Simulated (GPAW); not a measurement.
V:

```xyz
2
Lattice="2.6043 0.0000 0.0000 -1.3021 2.2554 0.0000 0.0000 0.0000 4.7233" Properties=species:S:1:pos:R:3 pbc="T T T"
V     0.0000    1.5036    1.1808
V     1.3021    0.7518    3.5425
```

This isn't the form of V at room conditions, which is bcc.

Base run:

```yaml
Program: GPAW 26.7.0
Functional: PBEsol
Potentials_or_basis: PAW data sets generated in the run's folder for this functional
Cutoff: 600 eV
Basis: pw
k_mesh: 9 × 9 × 4
Occupations: fermi-dirac, width 0.05 eV
Spin: collinear spin, ferromagnetic start
Starting_moments: "[2.0, 2.0] μB"
```

Its results: pressure -5.8 GPa; net moment 0.00 μB per cell.

Question: The run is repeated on the same cell with these changes: hubbard terms from none to V d U = 8 eV. What comes out?

Answer: Pressure 75.0 GPa; net moment 5.63 μB per cell; site moments V +2.56 μB.

Caveats: the pressure on the cell as given is tens of GPa (some runs); the U is typed as a test and isn't derived for this compound (some runs).

Wall time of the runs with 2 atoms in the input: PBEsol band structure, 92 s; PBEsol+U band structure, 2.1 min. They ran on one thread of Arm Neoverse V1. The times give a sense of scale, and aren't a controlled comparison. The hosts were shared with other jobs.
